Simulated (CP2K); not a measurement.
# TaSeS (P3m1) in CP2K: reference runs, part 2 of 3

CP2K 2026.2.

### Step 4. Single point, PBEsol, 21.34 Å³/atom (volume scaled by 0.98)

File tases_eos.inp:

```
&GLOBAL
  PROJECT tases_eos
  RUN_TYPE ENERGY_FORCE
  PRINT_LEVEL LOW
&END GLOBAL
&FORCE_EVAL
  METHOD QS
  STRESS_TENSOR ANALYTICAL
  &DFT
    BASIS_SET_FILE_NAME BASIS_MOLOPT_UZH
    POTENTIAL_FILE_NAME POTENTIAL_UZH
    WFN_RESTART_FILE_NAME previous-RESTART.kp
    &MGRID
      CUTOFF 450
      REL_CUTOFF 60
      NGRIDS 4
    &END MGRID
    &QS
      METHOD GPW
      EPS_DEFAULT 1.0E-10
    &END QS
    &KPOINTS
      SCHEME MONKHORST-PACK 9 9 4
      GAMMA_CENTERED T
      SYMMETRY T
      SYMMETRY_BACKEND SPGLIB
    &END KPOINTS
    &SCF
      SCF_GUESS RESTART
      EPS_SCF 1.0E-6
      MAX_SCF 100
      ADDED_MOS 15
      CHOLESKY OFF
      EPS_EIGVAL 1.0E-7
      &DIAGONALIZATION ON
        ALGORITHM STANDARD
      &END DIAGONALIZATION
      &MIXING ON
        METHOD BROYDEN_MIXING
        ALPHA 0.4
        BETA 1.5
        NBUFFER 8
      &END MIXING
      &SMEAR ON
        METHOD FERMI_DIRAC
        ELECTRONIC_TEMPERATURE 580.23
      &END SMEAR
    &END SCF
    &XC
      &XC_FUNCTIONAL
        &GGA_X_PBE_SOL
        &END GGA_X_PBE_SOL
        &GGA_C_PBE_SOL
        &END GGA_C_PBE_SOL
      &END XC_FUNCTIONAL
    &END XC
    &PRINT
      &KPOINTS ON
      &END KPOINTS
      &MULLIKEN ON
      &END MULLIKEN
      &MO ON
        ENERGIES T
        OCCUPATION_NUMBERS T
        &EACH
          QS_SCF 0
        &END EACH
        ADD_LAST NUMERIC
      &END MO
    &END PRINT
  &END DFT
  &SUBSYS
    &CELL
      A 3.4102846058 0.0000000000 0.0000000000
      B -1.7051423029 2.9533931028 0.0000000000
      C 0.0000000000 0.0000000000 6.3569960212
      PERIODIC XYZ
    &END CELL
    &COORD
      Ta  0.0000000000 0.0000000000 0.0673650868
      Se  1.7051423031 0.9844643675 4.7290201961
      S   -0.0000000002 1.9689287353 1.5606107382
    &END COORD
    &KIND Ta
      BASIS_SET TZVP-MOLOPT-PBE-GTH-q13
      POTENTIAL GTH-PBE-q13
    &END KIND
    &KIND Se
      BASIS_SET TZVP-MOLOPT-PBE-GTH-q6
      POTENTIAL GTH-PBE-q6
    &END KIND
    &KIND S
      BASIS_SET TZVP-MOLOPT-PBE-GTH-q6
      POTENTIAL GTH-PBE-q6
    &END KIND
    &PRINT
      &ATOMIC_COORDINATES ON
      &END ATOMIC_COORDINATES
      &CELL ON
      &END CELL
    &END PRINT
  &END SUBSYS
  &PRINT
    &FORCES ON
    &END FORCES
    &STRESS_TENSOR ON
    &END STRESS_TENSOR
  &END PRINT
&END FORCE_EVAL
```

On the command line:

```sh
OMP_NUM_THREADS=1 cp2k.psmp -i tases_eos.inp -o tases_eos.out
```

Wall time 29 s (1 thread of Arm Neoverse V2, shared host); peak memory 0.33 GiB.

It converged, with:

| Quantity | Value |
| --- | --- |
| Free energy | -2117.0847 eV |
| Pressure | -1.5 GPa |
| Largest force | 0.106 eV/Å |
| Band gap on the k mesh | none (metal or under the smearing width) |
| Mulliken charges | Ta -0.11; Se +0.16; S -0.06 e |

Caveat: Mulliken charges move with the basis; the potentials were made for another functional, which shifts forces and pressure; this functional lacks dispersion, which binds the layers, so the pressure and a relaxed spacing across them are unreliable; the basis of atomic orbitals isn't converged, which shifts pressures, moduli and gaps.

### Step 5. Single point, PBEsol, 22.21 Å³/atom (volume scaled by 1.02)

Edit tases_eos.inp of step 4 so:

```diff
@@ -73,5 +73,5 @@
     &CELL
-      A 3.4102846058 0.0000000000 0.0000000000
-      B -1.7051423029 2.9533931028 0.0000000000
-      C 0.0000000000 0.0000000000 6.3569960212
+      A 3.4560657009 0.0000000000 0.0000000000
+      B -1.7280328505 2.9930406942 0.0000000000
+      C 0.0000000000 0.0000000000 6.4423350100
       PERIODIC XYZ
@@ -79,5 +79,5 @@
     &COORD
-      Ta  0.0000000000 0.0000000000 0.0673650868
-      Se  1.7051423031 0.9844643675 4.7290201961
-      S   -0.0000000002 1.9689287353 1.5606107382
+      Ta  0.0000000000 0.0000000000 0.0682694241
+      Se  1.7280328506 0.9976802313 4.7925045526
+      S   -0.0000000002 1.9953604629 1.5815610333
     &END COORD
```

On the command line:

```sh
OMP_NUM_THREADS=1 cp2k.psmp -i tases_eos.inp -o tases_eos.out
```

Wall time 29 s (1 thread of Arm Neoverse V2, shared host); peak memory 0.33 GiB.

It converged, with:

| Item | Value |
| --- | --- |
| Free energy | -2117.0247 eV |
| Pressure | -5.7 GPa |
| Largest force | 0.647 eV/Å |
| Band gap on the k mesh | none (metal or under the smearing width) |
| Mulliken charges | Ta -0.08; Se +0.15; S -0.07 e |

Caveat: Mulliken charges move with the basis; the potentials were made for another functional, which shifts forces and pressure; this functional lacks dispersion, which binds the layers, so the pressure and a relaxed spacing across them are unreliable; the basis of atomic orbitals isn't converged, which shifts pressures, moduli and gaps.

### Step 6. Single point, PBEsol, 20.91 Å³/atom (volume scaled by 0.96)

Edit tases_eos.inp of step 5 so:

```diff
@@ -73,5 +73,5 @@
     &CELL
-      A 3.4560657009 0.0000000000 0.0000000000
-      B -1.7280328505 2.9930406942 0.0000000000
-      C 0.0000000000 0.0000000000 6.4423350100
+      A 3.3869257589 0.0000000000 0.0000000000
+      B -1.6934628795 2.9331637480 0.0000000000
+      C 0.0000000000 0.0000000000 6.3134535860
       PERIODIC XYZ
@@ -79,5 +79,5 @@
     &COORD
-      Ta  0.0000000000 0.0000000000 0.0682694241
-      Se  1.7280328506 0.9976802313 4.7925045526
-      S   -0.0000000002 1.9953604629 1.5815610333
+      Ta  0.0000000000 0.0000000000 0.0669036677
+      Se  1.6934628796 0.9777212492 4.6966286303
+      S   -0.0000000002 1.9554424988 1.5499212881
     &END COORD
```

Potentials or basis: POTENTIAL_UZH Ta GTH-PBE-q13, Se GTH-PBE-q6, S GTH-PBE-q6; TZVP-MOLOPT-PBE-GTH basis.

On the command line:

```sh
OMP_NUM_THREADS=1 cp2k.psmp -i tases_eos.inp -o tases_eos.out
```

Run time: 33 s. Hardware: 1 thread of Arm Neoverse V2, shared host; peak memory 0.33 GiB.

The run converged. Its results:

| Quantity | Value |
| --- | --- |
| Free energy | -2117.0869 eV |
| Pressure | 1.0 GPa |
| Largest force | 0.333 eV/Å |
| Band gap on the k mesh | none (metal or under the smearing width) |
| Mulliken charges | Ta -0.12; Se +0.17; S -0.05 e |

Caveat: Mulliken charges move with the basis; the potentials were made for another functional, which shifts forces and pressure; this functional lacks dispersion, which binds the layers, so the pressure and a relaxed spacing across them are unreliable; the basis of atomic orbitals isn't converged, which shifts pressures, moduli and gaps.

### Step 7. Single point, PBEsol, 22.65 Å³/atom (volume scaled by 1.04)

Edit tases_eos.inp of step 6 so:

```diff
@@ -73,5 +73,5 @@
     &CELL
-      A 3.3869257589 0.0000000000 0.0000000000
-      B -1.6934628795 2.9331637480 0.0000000000
-      C 0.0000000000 0.0000000000 6.3134535860
+      A 3.4785083149 0.0000000000 0.0000000000
+      B -1.7392541575 3.0124765680 0.0000000000
+      C 0.0000000000 0.0000000000 6.4841695265
       PERIODIC XYZ
@@ -79,5 +79,5 @@
     &COORD
-      Ta  0.0000000000 0.0000000000 0.0669036677
-      Se  1.6934628796 0.9777212492 4.6966286303
-      S   -0.0000000002 1.9554424988 1.5499212881
+      Ta  0.0000000000 0.0000000000 0.0687127445
+      Se  1.7392541576 1.0041588559 4.8236255841
+      S   -0.0000000002 2.0083177121 1.5918311979
     &END COORD
```

Potentials or basis: POTENTIAL_UZH Ta GTH-PBE-q13, Se GTH-PBE-q6, S GTH-PBE-q6; TZVP-MOLOPT-PBE-GTH basis.

On the command line:

```sh
OMP_NUM_THREADS=1 cp2k.psmp -i tases_eos.inp -o tases_eos.out
```

tases_eos.out:

```text

 CP2K| version string:                                       CP2K version 2026.2
 CP2K| Input file name                                             tases_eos.inp

 GLOBAL| Force Environment number                                              1
 GLOBAL| Basis set file name                                    BASIS_MOLOPT_UZH
 GLOBAL| Potential file name                                       POTENTIAL_UZH
 GLOBAL| MM Potential file name                                     MM_POTENTIAL
 GLOBAL| Coordinate file name                                      __STD_INPUT__
 GLOBAL| Method name                                                        CP2K
 GLOBAL| Project name                                                  tases_eos
 GLOBAL| Run type                                                   ENERGY_FORCE
 GLOBAL| FFT library                                                       FFTW3
[... 8 lines left out ...]
 GLOBAL| CPU model name                                                  UNKNOWN

 CELL| Volume [angstrom^3]:                                            67.947125
 CELL| Vector a [angstrom]:       3.479     0.000     0.000   |a| =     3.478508
 CELL| Vector b [angstrom]:      -1.739     3.012     0.000   |b| =     3.478508
 CELL| Vector c [angstrom]:       0.000     0.000     6.484   |c| =     6.484170
 CELL| Angle (b,c), alpha [degree]:                                    90.000000
 CELL| Angle (a,c), beta  [degree]:                                    90.000000
 CELL| Angle (a,b), gamma [degree]:                                   120.000000
 CELL| Numerically orthorhombic:                                              NO
 CELL| Periodicity                                                           XYZ

 CELL_REF| Volume [angstrom^3]:                                        67.947125
 CELL_REF| Vector a [angstrom     3.479     0.000     0.000   |a| =     3.478508
 CELL_REF| Vector b [angstrom    -1.739     3.012     0.000   |b| =     3.478508
 CELL_REF| Vector c [angstrom     0.000     0.000     6.484   |c| =     6.484170
 CELL_REF| Angle (b,c), alpha [degree]:                                90.000000
 CELL_REF| Angle (a,c), beta  [degree]:                                90.000000
 CELL_REF| Angle (a,b), gamma [degree]:                               120.000000
 CELL_REF| Numerically orthorhombic:                                          NO
 CELL_REF| Periodicity                                                       XYZ
[... 9 lines left out ...]
 TOTAL NUMBERS AND MAXIMUM NUMBERS

  Total number of            - Atomic kinds:                                   3
                             - Atoms:                                          3
                             - Shell sets:                                     3
                             - Shells:                                        25
[... 127 lines left out ...]
  Total charge density g-space grids:           0.0000022223

  Overlap energy of the core charge distribution:               0.00000000146870
  Self energy of the core charge distribution:               -130.70481730631383
  Core Hamiltonian energy:                                     28.11037015799475
  Hartree energy:                                              35.78831766377920
  Exchange-correlation energy:                                -10.99055863710609
  Electronic entropic energy:                                  -0.00056056984817
  Fermi energy:                                                 0.23566264444552

  Total energy:                                               -77.79724868960372
  Total energy (extrapolated to T->0):                        -77.79696840467963

 MO| EIGENVALUES AND OCCUPATION NUMBERS FOR K POINT 1
 MO|
 MO|  Index      Eigenvalue [a.u.]        Eigenvalue [eV]             Occupation
 MO|      1              -2.282779             -62.117581               2.000000
 MO|      2              -1.067924             -29.059685               2.000000
 MO|      3              -1.063400             -28.936590               2.000000
 MO|      4              -1.058861             -28.813060               2.000000
 MO|      5              -0.239361              -6.513341               2.000000
 MO|      6              -0.224703              -6.114487               2.000000
[... 462 lines left out ...]
 MO|     27               0.815443              22.189320               0.000000
 MO|     28               0.855648              23.283375               0.000000
 MO| Sum:                                                              25.994958
 MO| E(Fermi):            0.235663 a.u.          6.412707 eV

 [... the levels of further k-points ...]

 !-----------------------------------------------------------------------------!
                     Mulliken Population Analysis

 #  Atom  Element  Kind  Atomic population                           Net charge
       1     Ta       1         13.062144                             -0.062144
       2     Se       2          5.856214                              0.143786
       3     S        3          6.081642                             -0.081642
 # Total charge                             25.000000                 -0.000000

 !-----------------------------------------------------------------------------!

 ENERGY| Total FORCE_EVAL ( QS ) energy [hartree]            -77.797248455841213

 FORCES| Atomic forces [hartree/bohr]
 FORCES|   Atom     x               y               z               |f|
 FORCES|      1 -3.44486096E-09 -1.20397984E-08  1.68720595E-03   1.68720595E-03
 FORCES|      2 -1.23138831E-08  3.84437829E-08  1.56865667E-02   1.56865667E-02
 FORCES|      3  1.30869519E-09 -1.80671838E-08 -1.73738891E-02   1.73738891E-02
 FORCES| Sum    -1.44500489E-08  8.33680078E-09 -1.16405103E-07
 FORCES| Total atomic force                                       1.17594448E-07

 STRESS| Analytical stress tensor [bar]
 STRESS|                        x                   y                   z
 STRESS|      x       -7.49529306946E+04   3.86672281983E-02  -8.38273401439E-04
 STRESS|      y        3.86672281983E-02  -7.49528771348E+04  -8.82270464610E-02
 STRESS|      z       -8.38273401439E-04  -8.82270464610E-02  -7.49404369368E+04
 STRESS| 1/3 Trace                                            -7.49487482554E+04
 STRESS| Determinant                                          -4.21010713808E+14

 STRESS| Eigenvectors and eigenvalues of the analytical stress tensor [bar]
 STRESS|                        1                   2                   3
 STRESS| Eigenvalues  -7.49529510798E+04  -7.49528573754E+04  -7.49404363110E+04
 STRESS|      x           0.884563793656      0.466419218114     -0.000089037920
 STRESS|      y          -0.466408049293      0.884541258184     -0.007091835038
 STRESS|      z          -0.003229010440      0.006314708508      0.999974848658
```

Run time: 29 s. Hardware: 1 thread of Arm Neoverse V2, shared host; peak memory 0.33 GiB.

Results:

* Free energy: -2116.9708 eV
* Pressure: -7.5 GPa
* Largest force: 0.893 eV/Å
* Band gap on the k mesh: none (metal or under the smearing width)
* Mulliken charges: Ta -0.06; Se +0.14; S -0.08 e

Caveat: Mulliken charges move with the basis; the potentials were made for another functional, which shifts forces and pressure; this functional lacks dispersion, which binds the layers, so the pressure and a relaxed spacing across them are unreliable; the basis of atomic orbitals isn't converged, which shifts pressures, moduli and gaps.

### Step 8. Single point, PBEsol, 20.47 Å³/atom (volume scaled by 0.94)

Edit tases_eos.inp of step 7 so:

```diff
@@ -73,5 +73,5 @@
     &CELL
-      A 3.4785083149 0.0000000000 0.0000000000
-      B -1.7392541575 3.0124765680 0.0000000000
-      C 0.0000000000 0.0000000000 6.4841695265
+      A 3.3632401885 0.0000000000 0.0000000000
+      B -1.6816200943 2.9126514423 0.0000000000
+      C 0.0000000000 0.0000000000 6.2693021165
       PERIODIC XYZ
@@ -79,5 +79,5 @@
     &COORD
-      Ta  0.0000000000 0.0000000000 0.0687127445
-      Se  1.7392541576 1.0041588559 4.8236255841
-      S   -0.0000000002 2.0083177121 1.5918311979
+      Ta  0.0000000000 0.0000000000 0.0664357945
+      Se  1.6816200944 0.9708838140 4.6637839989
+      S   -0.0000000002 1.9417676283 1.5390823231
     &END COORD
```

On the command line:

```sh
OMP_NUM_THREADS=1 cp2k.psmp -i tases_eos.inp -o tases_eos.out
```

Run time: 34 s. Hardware: 1 thread of Arm Neoverse V2, shared host; peak memory 0.33 GiB.

Results (log left out):

```
Free energy            : -2117.0679 eV
Pressure               : 3.7 GPa
Largest force          : 0.677 eV/Å
Band gap on the k mesh : none (metal or under the smearing width)
Mulliken charges       : Ta -0.14; Se +0.17; S -0.04 e
```

Caveat: Mulliken charges move with the basis; the potentials were made for another functional, which shifts forces and pressure; this functional lacks dispersion, which binds the layers, so the pressure and a relaxed spacing across them are unreliable; the basis of atomic orbitals isn't converged, which shifts pressures, moduli and gaps.

### Step 9. Single point, PBEsol, 23.08 Å³/atom (volume scaled by 1.06)

Edit tases_eos.inp of step 8 so:

```diff
@@ -73,5 +73,5 @@
     &CELL
-      A 3.3632401885 0.0000000000 0.0000000000
-      B -1.6816200943 2.9126514423 0.0000000000
-      C 0.0000000000 0.0000000000 6.2693021165
+      A 3.5006650161 0.0000000000 0.0000000000
+      B -1.7503325081 3.0316648341 0.0000000000
+      C 0.0000000000 0.0000000000 6.5254710829
       PERIODIC XYZ
@@ -79,5 +79,5 @@
     &COORD
-      Ta  0.0000000000 0.0000000000 0.0664357945
-      Se  1.6816200944 0.9708838140 4.6637839989
-      S   -0.0000000002 1.9417676283 1.5390823231
+      Ta  0.0000000000 0.0000000000 0.0691504171
+      Se  1.7503325082 1.0105549446 4.8543501423
+      S   -0.0000000002 2.0211098895 1.6019705235
     &END COORD
```

Potentials or basis: POTENTIAL_UZH Ta GTH-PBE-q13, Se GTH-PBE-q6, S GTH-PBE-q6; TZVP-MOLOPT-PBE-GTH basis.

On the command line:

```sh
OMP_NUM_THREADS=1 cp2k.psmp -i tases_eos.inp -o tases_eos.out
```

Wall time 31 s (1 thread of Arm Neoverse V2, shared host); peak memory 0.33 GiB.

Results (log left out):

```
Free energy            : -2116.9030 eV
Pressure               : -9.1 GPa
Largest force          : 1.122 eV/Å
Band gap on the k mesh : none (metal or under the smearing width)
Mulliken charges       : Ta -0.05; Se +0.14; S -0.09 e
```

Caveat: Mulliken charges move with the basis; the potentials were made for another functional, which shifts forces and pressure; this functional lacks dispersion, which binds the layers, so the pressure and a relaxed spacing across them are unreliable; the basis of atomic orbitals isn't converged, which shifts pressures, moduli and gaps.

### Step 10. Equation of state, PBEsol

Potentials or basis: POTENTIAL_UZH Ta GTH-PBE-q13, Se GTH-PBE-q6, S GTH-PBE-q6; TZVP-MOLOPT-PBE-GTH basis.

This step only gathers the single runs of the series.

What came out:

| Property | Result |
| --- | --- |
| Equilibrium volume | 21.07 Å³/atom |
| Bulk modulus at fixed shape and positions | 121 GPa |
| Pressure derivative of the bulk modulus | 4.2 |

Energy against volume, from the lowest point:
| volume (Å³/atom) | energy (meV/atom) |
| --- | --- |
| 20.471 | 6.33 |
| 20.907 | 0.00 |
| 21.342 | 0.76 |
| 21.778 | 7.88 |
| 22.213 | 20.72 |
| 22.649 | 38.71 |
| 23.085 | 61.31 |

Caveat: the cell was scaled at fixed shape and fractional positions, which overstates the stiffness of a crystal with free parameters, most of all of layers and chains; the potentials were made for another functional, which shifts forces and pressure; this functional lacks dispersion, which binds the layers, so the pressure and a relaxed spacing across them are unreliable; the basis of atomic orbitals isn't converged, which shifts pressures, moduli and gaps.

(Part 2 of 3 ends here.)
